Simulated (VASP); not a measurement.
Runs of VASP 6.6.1 on LaN. Symmetry: Fm-3m, No. 225, cubic system. The conventional cell has a = 5.290 Å, b = 5.290 Å, c = 5.290 Å, α = 90.00°, β = 90.00°, γ = 90.00°. La (site symmetry m-3m) has 6 N at 2.65 Å as nearest neighbours. N (site symmetry m-3m) is surrounded by 6 La at 2.65 Å. 

| task | potentials or basis | cell | k mesh | cutoff (eV) | smearing | mesh quality | gap on the mesh (eV) | pressure (GPa) |
| --- | --- | --- | --- | --- | --- | --- | --- | --- |
| single point | VASP PAW PBE potentials, release 64 (La_GW, N_GW) | as given | 4 × 4 × 4 | 450 | gaussian 0.02 eV | coarse | 0.06 | - |
| single point | VASP PAW PBE potentials, release 64 (La_GW, N_GW) | as given | 6 × 6 × 6 | 450 | gaussian 0.02 eV | not flagged | 0.09 | - |
| single point | VASP PAW PBE potentials, release 64 (La, N) | atoms moved at random, drawn with an rms of 0.05 Å | 9 × 9 × 9 | 520 | fermi-dirac 0.05 eV | not flagged | 0.16 | 1.2 |
| single point | VASP PAW PBE potentials, release 64 (La, N) | as given | 9 × 9 × 9 | 520 | fermi-dirac 0.05 eV | not flagged | none | (a) |

Alike in all rows: level PBE; no spin polarisation.

Task: Estimate the missing entries.

Result: (a) 1.1.

Caveats: some runs use coarse meshes; spin-orbit coupling is left out, which moves the levels of the heavy elements (some runs); the cutoff is under 1.25 times the usual one of these potentials, so pressure, stress and relaxed cells hold a basis-set (Pulay) error (some runs); an odd mesh through Γ misses points on the zone boundary, where band edges often lie (some runs).

A k mesh can miss the band edges, and the runs leave out spin-orbit coupling on La.

A gap of «none» marks a metal or a gap under the smearing width.

Timing: 4 timed runs behind this (PBE single point; inputs of 2 atoms) took 8.4 s to 3.1 min of wall time each, on one MPI rank of Intel Xeon 6975P-C (Granite Rapids) or Intel Xeon Platinum 8488C (Sapphire Rapids). Launch command: `mpirun -np 1 vasp_std > vasp.out`. The hosts were shared with other jobs, which can slow a run.
